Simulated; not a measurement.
**Na2S with Pb replacing Na: gradients before and after relaxing the atoms**

Start: a supercell of Na2S (space group Pnma) built from a computed structure from the Materials Project (it need not be an observed phase), with all atoms left at the host's positions.

Space group Cm (No. 8); a = 14.1279, b = 8.5854, c = 10.9075 Å, β = 130.36°.

| site | Wyckoff | site symmetry | x | y | z |
| --- | --- | --- | --- | --- | --- |
| Na1 | 4b | 1 | 0.5160 | 0.2500 | 0.9271 |
| Pb | 2a | m | 0.3015 | 0.5000 | 0.8320 |
| Na4 | 2a | m | 0.3015 | 0.0000 | 0.8320 |
| Na5 | 2a | m | 0.9695 | 0.0000 | 0.6680 |
| Na6 | 2a | m | 0.9695 | 0.5000 | 0.6680 |
| Na7 | 2a | m | 0.6610 | 0.0000 | 0.4271 |
| Na8 | 2a | m | 0.1610 | 0.0000 | 0.4271 |
| Na9 | 4b | 1 | 0.4485 | 0.2500 | 0.1680 |
| Na11 | 2a | m | 0.7340 | 0.0000 | 0.0729 |
| Na12 | 2a | m | 0.2340 | 0.0000 | 0.0729 |
| Na13 | 4b | 1 | 0.5890 | 0.2500 | 0.5729 |
| Na15 | 4b | 1 | 0.7805 | 0.7500 | 0.3320 |
| S17 | 4b | 1 | 0.1923 | 0.7500 | 0.8877 |
| S19 | 4b | 1 | 0.3046 | 0.2500 | 0.6123 |
| S21 | 2a | m | 0.9454 | 0.0000 | 0.3877 |
| S22 | 2a | m | 0.4454 | 0.0000 | 0.3877 |
| S23 | 2a | m | 0.5577 | 0.0000 | 0.1123 |
| S24 | 2a | m | 0.5577 | 0.5000 | 0.1123 |

One atom of each set is listed; the run and its k-mesh use a cell of 24 atoms with edges of 9.35, 10.91, 8.27 Å.

Method: Kohn–Sham DFT, PBE, plane waves and PAW, scalar-relativistic, 420 eV cutoff, Γ-centred 3×3×3 k-points, Fermi–Dirac smearing 0.01 eV, cell charge +1.

The largest force at the start is 0.31 eV/Å. Relaxing the ions at fixed cell moves them by 0.150 Å at most (atom 24, S) and 0.071 Å rms.

```tsv
site	moved (Å)	first shell before	first shell after	V_zz before (10²¹ V/m²)	η before
Pb	0.078	5 S at 2.85–3.24 Å	5 S at 2.76–3.21 Å	-3.01	0.66
Na4	0.056	5 S at 2.85–3.24 Å; also 8 Na at 3.26–3.53 Å	5 S at 2.89–3.19 Å; also 8 Na at 3.22–3.56 Å	0.30	0.25
Na7	0.032	4 S at 2.72–2.79 Å	4 S at 2.70–2.82 Å	-0.58	0.22
Na8	0.036	4 S at 2.72–2.79 Å	4 S at 2.75–2.78 Å	-0.52	0.32
Na11	0.045	4 S at 2.72–2.79 Å	4 S at 2.69–2.78 Å	-0.58	0.10
Na13	0.045	4 S at 2.72–2.79 Å	4 S at 2.69–2.83 Å	-0.52	0.72
S17	0.028	8 Na at 2.72–3.24 Å, 1 Pb at 2.93 Å	8 Na at 2.74–3.29 Å, 1 Pb at 2.93 Å	4.48	0.26
S19	0.031	8 Na at 2.72–3.24 Å, 1 Pb at 3.24 Å	8 Na at 2.73–3.19 Å, 1 Pb at 3.21 Å	2.87	0.11
S21	0.033	9 Na at 2.72–3.24 Å	9 Na at 2.69–3.22 Å	1.11	0.23
S22	0.051	9 Na at 2.72–3.24 Å	9 Na at 2.69–3.12 Å	1.26	0.52
S23	0.061	9 Na at 2.72–3.24 Å	9 Na at 2.70–3.16 Å	-0.75	0.27
S24	0.150	8 Na at 2.72–3.24 Å, 1 Pb at 2.85 Å	1 Pb at 2.76 Å, 8 Na at 2.77–3.43 Å	6.46	0.04
```

Task: What are V_zz and η after the relaxation?

Result: 

```
site  V_zz after  η after  change of V_zz
  Pb      -10.80     0.02           -7.79
 Na4        0.25     0.21           -0.05
 Na7       -0.62     0.29           -0.04
 Na8       -0.59     0.38           -0.07
Na11       -0.64     0.23           -0.06
Na13        0.61     0.88               –
 S17        3.73     0.25           -0.75
 S19        2.09     0.23           -0.78
 S21        0.74     0.71           -0.37
 S22        0.72     0.18           -0.54
 S23       -0.62     0.87           +0.13
 S24        6.93     0.05           +0.47
```

The largest change of V_zz along a kept axis is on Pb, from -3.01 to -10.80. Where |V_zz| stays above 0.1 and the axes keep their order, η moves most on Pb, from 0.66 to 0.02. On S23, Na11, Na4 V_xx and V_yy change places (or their axes turn by over 50°), so the two values of η hide a larger change. On Na13 the largest principal value lies along another axis in the second run, so the two V_zz can't be compared directly. The table leaves out 6 of the 18 sites, with |V_zz| up to 0.74; their tensors move by 0.28 at most along any direction. The statements above cover all sites. The host's own positions weren't relaxed first, so part of the change far from the defect can be the host's relaxation.

The defect repeats with the cell of 24 atoms, so it feels its images: sites between two images don't show the values beside a lone defect, and zeros or small values of η there can come from the images' arrangement. Na and S carry a gradient in the pure host already, so the values there aren't the defect's effect alone. A uniform background compensates the cell's charge. Spin–orbit coupling is left out, which by the program's warning shifts gradients at and beside heavy atoms such as Pb by some per cent, and by up to a factor of two.
Before: The neighbours have not yet relaxed around the defect (largest force 0.31 eV/Å), so a real crystal will differ.
After: The relaxation keeps the site symmetry m of the start, so the impurity can move only within its mirror plane; a start off the site could end lower.

Timing: of two timed runs behind this (inputs of 24 atoms), the shorter took 99 s of wall time and the longer 5.7 min, on one thread of Intel Xeon Platinum 8259CL (Skylake/Cascade Lake). Launch command: `dft run input.yaml --threads 1 --pin off --max-ram 3072MiB --backend cpu --events-out ev --progress --plain --runs-dir out`. The machines were shared with other jobs. The program was a development build.
